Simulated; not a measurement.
The system is SnS.

```xyz
2
Lattice="0.0000 2.9000 2.9000 2.9000 0.0000 2.9000 2.9000 2.9000 0.0000" Properties=species:S:1:pos:R:3 pbc="T T T"
Sn    2.9000    2.9000    2.9000
S     0.0000    0.0000    0.0000
```

Measurements of this composition are mostly on another form, of space group No. 62.

Base run:

* Program: an electronic-structure code
* Functional: PBE
* Potentials or basis: built-in PAW
* Cutoff: 420 eV (not typed: the program's choice for these potentials)
* k mesh: 8 × 8 × 8
* Occupations: gaussian, width 0.011 eV
* Spin: no spin polarisation

Its results: pressure 1.3 GPa.

Question: The run is repeated on the same cell with these changes: functional from PBE to LDA; occupations from gaussian, width 0.011 eV to fermi-dirac, width 0.05 eV. What comes out?

Answer: Pressure -3.4 GPa.

Caveats: the PAW data sets come from PBE, with cores solved anew for the run's functional, which leaves a small shift of forces and pressure (some runs).

Wall-clock times with 2 atoms in the input: PBE single point, 0.78 s; LDA band structure, 2.6 s. They ran on 2 threads of Arm Neoverse V1. The times give a sense of scale, and aren't a controlled comparison. The hosts were shared, so the times are rough. The program was a development build.
